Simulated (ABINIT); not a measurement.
# Cr (Im-3m) in ABINIT: a series of runs

Runs on Cr. Level: r2SCAN. Tasks: single point.

Program: ABINIT 10.8.3 (patched build). These are calculated values, not measurements. Logs are shortened: lines on timing, memory, paths and dates and some standing lists are left out, and cuts for length are marked. The log counts tension as positive stress, the text compression.

## (1) The crystal as given

The structure is cubic, space group Im-3m (No. 229). Conventional cell: a = 2.969 Å, b = 2.969 Å, c = 2.969 Å, α = 90.00°, β = 90.00°, γ = 90.00°. Cr (site symmetry m-3m) has 8 Cr at 2.57 Å as nearest neighbours.

## (2) Single point, r2SCAN, collinear spin, ferromagnetic start

Contents of run.abi:

```
# Pseudopotentials
pp_dirpath "./"
pseudos "Cr.upf"

# Structure
acell 3*1.0 Angstrom
rprim
    -1.4844496776     1.4844496776     1.4844496776
     1.4844496776    -1.4844496776     1.4844496776
     1.4844496776     1.4844496776    -1.4844496776
ntypat 1
znucl 24
natom 1
typat 1
xred
     0.0000000000     0.0000000000     0.0000000000

# Plane-wave basis
ecut 56.0

# k points
kptopt 1
ngkpt 10 10 10
nshiftk 1
shiftk 0.0 0.0 0.0

# Exchange and correlation
ixc -497498
usekden 1
nc_xccc_gspace 1
boxcutmin 3.0

# Bands and occupations
nband 12
occopt 3
tsmear 0.05 eV

# Spin
nsppol 2
spinat
     0.0000000000     0.0000000000     3.0000000000

# SCF cycle
nstep 100
tolvrs 1.0e-9

# Output
iomode 3
prtwf 0
prtden 0
prteig 0
prtebands 0
enunit 2
```

Potentials or basis: unnamed-code NC r2SCAN.

Run with:

```console
$ mpirun --bind-to none -np 4 abinit run.abi > log 2>&1
```

run.abo:

```text
[... set-up lines left out ...]
 ETOT  1  -96.741512250458    -9.674E+01 2.676E-01 5.008E+03 1.231E+00 1.231E+00
 ETOT  2  -96.682194290382     5.932E-02 4.148E-02 7.137E+03 3.302E-01 1.561E+00
 ETOT  3  -96.917933063683    -2.357E-01 6.283E-02 4.590E+02 8.098E-01 7.513E-01
 ETOT  4  -96.927074192826    -9.141E-03 1.519E-03 1.394E+02 1.874E-01 5.639E-01
 ETOT  5  -96.932475734614    -5.402E-03 4.115E-04 2.558E+01 2.847E-01 2.792E-01
 ETOT  6  -96.933840674477    -1.365E-03 1.153E-04 7.624E+00 1.109E-01 1.683E-01
 ETOT  7  -96.934155178577    -3.145E-04 2.638E-04 7.652E-01 8.700E-02 8.125E-02
 ETOT  8  -96.934152112695     3.066E-06 4.007E-05 2.509E-01 4.857E-03 8.611E-02
 ETOT  9  -96.934186000881    -3.389E-05 1.041E-04 9.009E-02 3.379E-02 5.232E-02
 ETOT 10  -96.934190726602    -4.726E-06 1.894E-05 6.654E-02 7.139E-03 4.518E-02
 ETOT 11  -96.934181602948     9.124E-06 4.350E-05 1.071E-01 1.238E-02 5.756E-02
 ETOT 12  -96.934199821415    -1.822E-05 1.155E-05 6.718E-03 3.069E-02 2.687E-02
 ETOT 13  -96.934202844009    -3.023E-06 2.103E-05 3.899E-03 9.414E-03 1.745E-02
 ETOT 14  -96.934203976120    -1.132E-06 5.353E-06 1.975E-03 5.545E-03 1.191E-02
 ETOT 15  -96.934204528739    -5.526E-07 9.087E-06 8.728E-04 4.110E-03 7.800E-03
 ETOT 16  -96.934204881461    -3.527E-07 2.579E-06 5.583E-05 4.803E-03 2.997E-03
 ETOT 17  -96.934204939591    -5.813E-08 4.128E-06 5.555E-06 1.950E-03 1.047E-03
 ETOT 18  -96.934204946419    -6.828E-09 1.205E-06 1.866E-06 5.805E-04 4.670E-04
 ETOT 19  -96.934204947881    -1.462E-09 1.884E-06 2.002E-07 4.306E-04 3.642E-05
 ETOT 20  -96.934204947849     3.244E-11 5.591E-07 4.070E-07 8.334E-05 1.198E-04
 ETOT 21  -96.934204947944    -9.521E-11 8.695E-07 1.701E-08 1.144E-04 5.375E-06
 ETOT 22  -96.934204947945    -3.411E-13 2.604E-07 1.054E-08 1.358E-05 1.896E-05
 ETOT 23  -96.934204947951    -6.835E-12 4.039E-07 2.128E-10 1.717E-05 1.788E-06

 At SCF step   23       vres2   =  2.13E-10 < tolvrs=  1.00E-09 =>converged.

Result for kinetic energy density :

--------------------------------------------------------------------------------
 Total kinetic energy density [Ha/Bohr^3]
)     Maximum=    1.8937E+01  at reduced coord.    0.0000    0.0000    0.0000
)     Minimum=    1.0943E-02  at reduced coord.    0.7400    0.5000    0.2400
   Integrated=    3.9271E+01
 Spin up density      [Ha/Bohr^3]
)     Maximum=    9.4683E+00  at reduced coord.    0.0000    0.0000    0.0000
)     Minimum=    5.4717E-03  at reduced coord.    0.7400    0.5000    0.2400
   Integrated=    1.9636E+01
 Spin down density    [Ha/Bohr^3]
)     Maximum=    9.4683E+00  at reduced coord.    0.0000    0.0000    0.0000
)     Minimum=    5.4717E-03  at reduced coord.    0.7400    0.5000    0.2400
   Integrated=    1.9636E+01
 Magnetization (spin up - spin down) [Ha/Bohr^3]
)     Maximum=    5.0535E-06  at reduced coord.    0.0000    0.9200    0.9200
)     Minimum=   -4.7204E-08  at reduced coord.    0.7000    0.0200    0.0000
   Integrated=    9.4779E-06
 Relative magnetization (=zeta, between -1 and 1)
)     Maximum=    5.4097E-07  at reduced coord.    0.2400    0.6200    0.8600
)     Minimum=   -1.4875E-07  at reduced coord.    0.3200    0.0000    0.0000
--------------------------------------------------------------------------------

 Cartesian components of stress tensor (hartree/bohr^3)
  sigma(1 1)=  1.00531629E-03  sigma(3 2)=  0.00000000E+00
  sigma(2 2)=  1.00531629E-03  sigma(3 1)=  0.00000000E+00
  sigma(3 3)=  1.00531629E-03  sigma(2 1)=  0.00000000E+00

[... 50 lines left out ...]
    1     -0.00000000000000    -0.00000000000000    -0.00000000000000
 frms,max,avg= 0.0000000E+00 0.0000000E+00   0.000E+00  0.000E+00  0.000E+00 h/b

 cartesian forces (eV/Angstrom) at end:
    1     -0.00000000000000    -0.00000000000000    -0.00000000000000
 frms,max,avg= 0.0000000E+00 0.0000000E+00   0.000E+00  0.000E+00  0.000E+00 e/A
 length scales=  1.889726125908  1.889726125908  1.889726125908 bohr
              =  1.000000000000  1.000000000000  1.000000000000 angstroms
 Fermi (or HOMO) energy (hartree) =   0.42192   Average Vxc (hartree)=  -0.53329
 Magnetization (Bohr magneton)=  2.06266194E-06
 Total spin up =  7.00000103E+00   Total spin down =  6.99999897E+00
 Eigenvalues (hartree) for nkpt=  47  k points, SPIN UP:
 kpt#   1, nband= 12, wtk=  0.00100, kpt=  0.0000  0.0000  0.0000 (reduced coord)
  -2.32833   -1.21618   -1.21618   -1.21618    0.12847    0.38989    0.38989    0.38989
   0.46668    0.46668    1.23562    1.23562
      occupation numbers for kpt#   1
   1.00000    1.00000    1.00000    1.00000    1.00000    1.00000    1.00000    1.00000
   0.00000    0.00000    0.00000    0.00000
 prteigrs : prtvol=0 or 1, do not print more k-points.

 Eigenvalues (hartree) for nkpt=  47  k points, SPIN DOWN:
 kpt#   1, nband= 12, wtk=  0.00100, kpt=  0.0000  0.0000  0.0000 (reduced coord)
  -2.32833   -1.21618   -1.21618   -1.21618    0.12847    0.38989    0.38989    0.38989
   0.46668    0.46668    1.23562    1.23562
      occupation numbers for kpt#   1
   1.00000    1.00000    1.00000    1.00000    1.00000    1.00000    1.00000    1.00000
   0.00000    0.00000    0.00000    0.00000
 prteigrs : prtvol=0 or 1, do not print more k-points.

 Fermi (or HOMO) energy (eV) =  11.48114   Average Vxc (eV)= -14.51164
 Eigenvalues (   eV  ) for nkpt=  47  k points, SPIN UP:
 kpt#   1, nband= 12, wtk=  0.00100, kpt=  0.0000  0.0000  0.0000 (reduced coord)
 -63.35711  -33.09387  -33.09387  -33.09387    3.49581   10.60953   10.60953   10.60953
  12.69894   12.69894   33.62303   33.62303
 prteigrs : prtvol=0 or 1, do not print more k-points.

 Eigenvalues (   eV  ) for nkpt=  47  k points, SPIN DOWN:
 kpt#   1, nband= 12, wtk=  0.00100, kpt=  0.0000  0.0000  0.0000 (reduced coord)
 -63.35711  -33.09387  -33.09387  -33.09387    3.49581   10.60954   10.60954   10.60954
  12.69895   12.69895   33.62304   33.62304
 prteigrs : prtvol=0 or 1, do not print more k-points.

--- !EnergyTerms
iteration_state     : {dtset: 1, }
comment             : Components of total free energy in Hartree
kinetic             :  3.92712583902561E+01
hartree             :  1.93809534009067E+01
xc                  : -2.21127749592434E+01
Ewald energy        : -6.35684538755965E+01
psp_core            :  2.73253912876990E+00
local_psp           : -6.66934091643528E+01
non_local_psp       : -5.94406909069463E+00
internal            : -9.69339561699546E+01
'-kT*entropy'       : -2.48777996813511E-04
total_energy        : -9.69342049479514E+01
total_energy_eV     : -2.63771409128579E+03
band_energy         : -9.99239886700240E+00
...

 Cartesian components of stress tensor (hartree/bohr^3)
  sigma(1 1)=  1.00531629E-03  sigma(3 2)=  0.00000000E+00
  sigma(2 2)=  1.00531629E-03  sigma(3 1)=  0.00000000E+00
  sigma(3 3)=  1.00531629E-03  sigma(2 1)=  0.00000000E+00

-Cartesian components of stress tensor (GPa)         [Pressure= -2.9577E+01 GPa]
- sigma(1 1)=  2.95774264E+01  sigma(3 2)=  0.00000000E+00
- sigma(2 2)=  2.95774264E+01  sigma(3 1)=  0.00000000E+00
- sigma(3 3)=  2.95774264E+01  sigma(2 1)=  0.00000000E+00

== END DATASET(S) ==============================================================
================================================================================

 -outvars: echo values of variables after computation  --------
            acell      1.8897261259E+00  1.8897261259E+00  1.8897261259E+00 Bohr
           etotal     -9.6934204948E+01
            fcart     -0.0000000000E+00 -0.0000000000E+00 -0.0000000000E+00
            rprim     -1.4844496776E+00  1.4844496776E+00  1.4844496776E+00
                       1.4844496776E+00 -1.4844496776E+00  1.4844496776E+00
                       1.4844496776E+00  1.4844496776E+00 -1.4844496776E+00
           strten      1.0053162892E-03  1.0053162892E-03  1.0053162892E-03
                       0.0000000000E+00  0.0000000000E+00  0.0000000000E+00
 Calculation completed.
```

Wall time 5.3 min (4 MPI ranks of AMD EPYC 7R43 (Zen 3), shared host); peak memory 0.6 GiB.

Results:

```yaml
Free_energy: -2637.7141 eV
Pressure: -29.6 GPa
Band_gap_on_the_k_mesh: none (metal or under the smearing width)
Net_moment: 0.00 μB per cell
Valence_electrons_inside_the_program's_atomic_spheres: Cr 11.72 (radii [1.0584] Å)
```

Caveat: the starting moments collapsed, and a magnetic state may lie lower; the pressure on the cell as given is tens of GPa.

## (3) Single point, r2SCAN, collinear spin, ferromagnetic start

Edit run.abi of step 2 so:

```diff
@@ -2,3 +2,3 @@
 pp_dirpath "./"
-pseudos "Cr.upf"
+pseudos "Cr_ONCV_PBE-1.2.upf"
 
@@ -18,3 +18,3 @@
 # Plane-wave basis
-ecut 56.0
+ecut 31.0
 
@@ -29,4 +29,2 @@
 usekden 1
-nc_xccc_gspace 1
-boxcutmin 3.0
```

Potentials or basis: SG15 NC PBE v1.2.

Run with:

```console
$ mpirun --bind-to none -np 4 abinit run.abi > log 2>&1
```

Wall time 55 s (4 MPI ranks of AMD EPYC 7R43 (Zen 3), shared host); peak memory 0.28 GiB.

Results (log left out):

```
Free energy                                           : -2279.2139 eV
Pressure                                              : -30.8 GPa
Band gap on the k mesh                                : none (metal or under the smearing width)
Net moment                                            : 0.00 μB per cell
Valence electrons inside the program's atomic spheres : Cr 11.69 (radii [1.0584] Å)
```

Levels at points of the mesh, in eV from the Fermi level:
Spin up:
```tsv
k point	band 4	band 5	band 6	band 7	band 8	band 9	band 10	band 11
(0.00, 0.00, 0.00)	-44.92	-8.15	-0.88	-0.88	-0.88	1.19	1.19	22.46
(0.50, 0.00, 0.00)	-44.92	-4.19	-2.27	0.51	1.10	1.47	2.45	8.81
(0.50, 0.50, 0.50)	-45.37	-3.77	-3.77	2.10	2.10	2.10	9.80	9.80
```
Spin down:
```csv
k point,band 4,band 5,band 6,band 7,band 8,band 9,band 10,band 11
"(0.00, 0.00, 0.00)",-44.92,-8.15,-0.88,-0.88,-0.88,1.19,1.19,22.46
"(0.50, 0.00, 0.00)",-44.92,-4.19,-2.27,0.51,1.10,1.47,2.45,8.81
"(0.50, 0.50, 0.50)",-45.37,-3.77,-3.77,2.10,2.10,2.10,9.80,9.80
```

Caveat: the starting moments collapsed, and a magnetic state may lie lower; the pressure on the cell as given is tens of GPa; the potentials were made for another functional, which shifts forces and pressure.

## (4) Single point, r2SCAN, collinear spin, ferromagnetic start

Edit run.abi of step 3 so:

```diff
@@ -2,3 +2,3 @@
 pp_dirpath "./"
-pseudos "Cr_ONCV_PBE-1.2.upf"
+pseudos "Cr.upf"
 
@@ -18,3 +18,3 @@
 # Plane-wave basis
-ecut 31.0
+ecut 56.0
 
@@ -29,2 +29,4 @@
 usekden 1
+nc_xccc_gspace 1
+boxcutmin 3.0
```

Potentials or basis: PseudoDojo NC SR PBE v0.4.1 standard.

Run with:

```console
$ mpirun --bind-to none -np 4 abinit run.abi > log 2>&1
```

run.abo:

```text
.Version 10.8.3 of ABINIT
 Symmetries : space group Im -3 m (#229); Bravais cI (body-center cubic)
================================================================================
 Values of the parameters that define the memory need of the present run
     intxc =       0    ionmov =       0      iscf =       7    lmnmax =       6
     lnmax =       6     mgfft =      50  mpssoang =       3    mqgrid =    3001
     natom =       1  nloc_mem =       1    nspden =       2   nspinor =       1
    nsppol =       2      nsym =      48    n1xccc =    2501    ntypat =       1
    occopt =       3   xclevel =       2
       mpw =        1785          nfft =      125000          nkpt =          47
================================================================================
================================================================================

--------------------------------------------------------------------------------
------------- Echo of variables that govern the present computation ------------
--------------------------------------------------------------------------------
 -outvars: echo values of preprocessed input variables --------
            acell      1.8897261259E+00  1.8897261259E+00  1.8897261259E+00 Bohr
              amu      5.19961000E+01
        boxcutmin      3.00000000E+00
             ecut      5.60000000E+01 Hartree
           enunit           2
              ixc     -497498
         kptrlatt       10    0    0      0   10    0      0    0   10
          kptrlen      4.85875471E+01
            natom           1
            nband          12
   nc_xccc_gspace           1
            ngfft          50      50      50
[... 211 lines left out ...]
 kpt#   1, nband= 12, wtk=  0.00100, kpt=  0.0000  0.0000  0.0000 (reduced coord)
 -64.13943  -33.49867  -33.49867  -33.49867    3.44659   10.84743   10.84743   10.84743
  12.88957   12.88957   33.79188   33.79188
 prteigrs : prtvol=0 or 1, do not print more k-points.

--- !EnergyTerms
iteration_state     : {dtset: 1, }
comment             : Components of total free energy in Hartree
kinetic             :  3.79988616443890E+01
hartree             :  1.89657134874160E+01
xc                  : -1.36015320438298E+01
Ewald energy        : -6.35684538755965E+01
psp_core            :  2.72640701762528E+00
local_psp           : -6.58893563912544E+01
non_local_psp       : -6.11510566228824E+00
internal            : -8.94834658235387E+01
'-kT*entropy'       : -2.54857131376973E-04
total_energy        : -8.94837206806700E+01
total_energy_eV     : -2.43497608616919E+03
band_energy         : -1.01077878453942E+01
...

 Cartesian components of stress tensor (hartree/bohr^3)
  sigma(1 1)=  1.08998791E-03  sigma(3 2)=  0.00000000E+00
  sigma(2 2)=  1.08998791E-03  sigma(3 1)=  0.00000000E+00
  sigma(3 3)=  1.08998791E-03  sigma(2 1)=  0.00000000E+00

-Cartesian components of stress tensor (GPa)         [Pressure= -3.2069E+01 GPa]
- sigma(1 1)=  3.20685514E+01  sigma(3 2)=  0.00000000E+00
- sigma(2 2)=  3.20685514E+01  sigma(3 1)=  0.00000000E+00
- sigma(3 3)=  3.20685514E+01  sigma(2 1)=  0.00000000E+00

== END DATASET(S) ==============================================================
================================================================================

 -outvars: echo values of variables after computation  --------
            acell      1.8897261259E+00  1.8897261259E+00  1.8897261259E+00 Bohr
           etotal     -8.9483720681E+01
            fcart     -0.0000000000E+00 -0.0000000000E+00 -0.0000000000E+00
            rprim     -1.4844496776E+00  1.4844496776E+00  1.4844496776E+00
                       1.4844496776E+00 -1.4844496776E+00  1.4844496776E+00
                       1.4844496776E+00  1.4844496776E+00 -1.4844496776E+00
           strten      1.0899879061E-03  1.0899879061E-03  1.0899879061E-03
                       0.0000000000E+00  0.0000000000E+00  0.0000000000E+00
 Calculation completed.
```

Run time: 4.6 min. Hardware: 4 MPI ranks of AMD EPYC 7R43 (Zen 3), shared host; peak memory 0.6 GiB.

What came out:

| Item | Value |
| --- | --- |
| Free energy | -2434.9761 eV |
| Pressure | -32.1 GPa |
| Band gap on the k mesh | none (metal or under the smearing width) |
| Net moment | 0.00 μB per cell |
| Valence electrons inside the program's atomic spheres | Cr 11.69 (radii [1.0584] Å) |

Levels at points of the mesh, in eV from the Fermi level:
Spin up:
```
           k point  band 4  band 5  band 6  band 7  band 8  band 9  band 10  band 11
(0.00, 0.00, 0.00)  -45.22   -8.27   -0.87   -0.87   -0.87    1.17     1.17    22.07
(0.50, 0.00, 0.00)  -45.22   -4.23   -2.27    0.38    1.09    1.45     2.47     8.73
(0.50, 0.50, 0.50)  -45.66   -3.81   -3.81    2.13    2.13    2.13     9.59     9.59
```
Spin down:
```
           k point  band 3  band 4  band 5  band 6  band 7  band 8  band 9  band 10  band 11  band 12
(0.00, 0.00, 0.00)  -45.22  -45.22   -8.27   -0.87   -0.87   -0.87    1.17     1.17    22.07    22.07
(0.50, 0.00, 0.00)  -45.42  -45.22   -4.23   -2.27    0.38    1.09    1.45     2.47     8.73    16.67
(0.50, 0.50, 0.50)  -45.66  -45.66   -3.81   -3.81    2.13    2.13    2.13     9.59     9.59     9.59
```

Caveat: a meta-GGA on potentials with a model core is unreliable; the starting moments collapsed, and a magnetic state may lie lower; the pressure on the cell as given is tens of GPa; the potentials were made for another functional, which shifts forces and pressure.
